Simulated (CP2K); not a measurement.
Set up this calculation in CP2K 2026.2, as the native input.

```yaml
Task: single point
Functional: PBEsol
Potentials_or_basis: POTENTIAL_UZH As GTH-PBE-q5, Ti GTH-PBE-q12; TZVP-MOLOPT-PBE-GTH basis
Density_cutoff: 6123 eV
k_mesh: 8 × 8 × 5
Occupations: fermi-dirac, width 0.05 eV
Spin: no spin polarisation
SCF_solver: diagonalisation with k points
Quickstep_method: GPW
EPS_DEFAULT: 1.0E-10
EPS_SCF: 1.0E-6
MAX_SCF: 100
SCF_GUESS: ATOMIC
k_points_reduced_by_the_point_group: yes
Mesh_centred_on_Gamma: yes
CHOLESKY: OFF
EPS_EIGVAL: 1.0E-7
MIXING_METHOD: BROYDEN_MIXING
MIXING_ALPHA: 0.4
NBUFFER: 8
NGRIDS: 5
Basis_sets: As TZVP-MOLOPT-PBE-GTH-q5, Ti TZVP-MOLOPT-PBE-GTH-q12
Potentials: As GTH-PBE-q5 of POTENTIAL_UZH, Ti GTH-PBE-q12 of POTENTIAL_UZH
ADDED_MOS: "[20]"
MPI_ranks: 4
REL_CUTOFF_Ry: 60 Ry
MIXING_BETA_1/bohr: 1.5 1/bohr
CUTOFF_of_the_grids: 450 Ry
```

Crystal: TiAs.

```
As Ti
1.0
     3.68019    0.00000    0.00000
    -1.84009    3.18714    0.00000
     0.00000    0.00000    5.78272
As Ti
2 2
Direct
  0.33333 0.66667 0.25000
  0.66667 0.33333 0.75000
  0.00000 0.00000 0.00000
  0.00000 0.00000 0.50000
```

The cell is a database's computed one.

The cell isn't the ideal one: strain_c = -0.04.

One way to write it, as run:

tias_scf.inp

```
&GLOBAL
  PROJECT tias_scf
  RUN_TYPE ENERGY_FORCE
  PRINT_LEVEL LOW
&END GLOBAL
&FORCE_EVAL
  METHOD QS
  STRESS_TENSOR ANALYTICAL
  &DFT
    BASIS_SET_FILE_NAME BASIS_MOLOPT_UZH
    POTENTIAL_FILE_NAME POTENTIAL_UZH
    &MGRID
      CUTOFF 450
      REL_CUTOFF 60
      NGRIDS 5
    &END MGRID
    &QS
      METHOD GPW
      EPS_DEFAULT 1.0E-10
    &END QS
    &KPOINTS
      SCHEME MONKHORST-PACK 8 8 5
      GAMMA_CENTERED T
      SYMMETRY T
      SYMMETRY_BACKEND SPGLIB
    &END KPOINTS
    &SCF
      SCF_GUESS ATOMIC
      EPS_SCF 1.0E-6
      MAX_SCF 100
      ADDED_MOS 20
      CHOLESKY OFF
      EPS_EIGVAL 1.0E-7
      &DIAGONALIZATION ON
        ALGORITHM STANDARD
      &END DIAGONALIZATION
      &MIXING ON
        METHOD BROYDEN_MIXING
        ALPHA 0.4
        BETA 1.5
        NBUFFER 8
      &END MIXING
      &SMEAR ON
        METHOD FERMI_DIRAC
        ELECTRONIC_TEMPERATURE [K] 580.226
      &END SMEAR
    &END SCF
    &XC
      &XC_FUNCTIONAL
        &GGA_X_PBE_SOL
        &END GGA_X_PBE_SOL
        &GGA_C_PBE_SOL
        &END GGA_C_PBE_SOL
      &END XC_FUNCTIONAL
    &END XC
    &PRINT
      &KPOINTS ON
      &END KPOINTS
      &MULLIKEN ON
      &END MULLIKEN
      &MO ON
        ENERGIES T
        OCCUPATION_NUMBERS T
        &EACH
          QS_SCF 0
        &END EACH
        ADD_LAST NUMERIC
      &END MO
    &END PRINT
  &END DFT
  &SUBSYS
    &CELL
      A 3.6801875022 0.0000000000 0.0000000000
      B -1.8400937511 3.1871358676 0.0000000000
      C 0.0000000000 0.0000000000 5.7827203584
      PERIODIC XYZ
    &END CELL
    &COORD
      SCALED
      As  0.3333333333 0.6666666667 0.2500000000
      As  0.6666666667 0.3333333333 0.7500000000
      Ti  0.0000000000 0.0000000000 0.0000000000
      Ti  0.0000000000 0.0000000000 0.5000000000
    &END COORD
    &KIND As
      BASIS_SET TZVP-MOLOPT-PBE-GTH-q5
      POTENTIAL GTH-PBE-q5
    &END KIND
    &KIND Ti
      BASIS_SET TZVP-MOLOPT-PBE-GTH-q12
      POTENTIAL GTH-PBE-q12
    &END KIND
    &PRINT
      &ATOMIC_COORDINATES ON
      &END ATOMIC_COORDINATES
      &CELL ON
      &END CELL
    &END PRINT
  &END SUBSYS
  &PRINT
    &FORCES ON
    &END FORCES
    &STRESS_TENSOR ON
    &END STRESS_TENSOR
  &END PRINT
&END FORCE_EVAL
```

Potentials or basis: POTENTIAL_UZH As GTH-PBE-q5, Ti GTH-PBE-q12; TZVP-MOLOPT-PBE-GTH basis.

Run with:

```bash
$ OMP_NUM_THREADS=1 mpirun -n 4 cp2k.psmp -i tias_scf.inp -o tias_scf.out
```

Results of the run:

| Quantity | Value |
| --- | --- |
| Pressure | 4.6 GPa |
| Band gap on the k mesh | none (metal or under the smearing width) |
| Mulliken charges | As +0.09; Ti -0.09 e |

Caveat: Mulliken charges move with the basis; the potentials were made for another functional, which shifts forces and pressure; the basis of atomic orbitals isn't converged, which shifts pressures, moduli and gaps.

Wall time 25 s on 4 MPI ranks on Arm Neoverse V1, on a shared host.
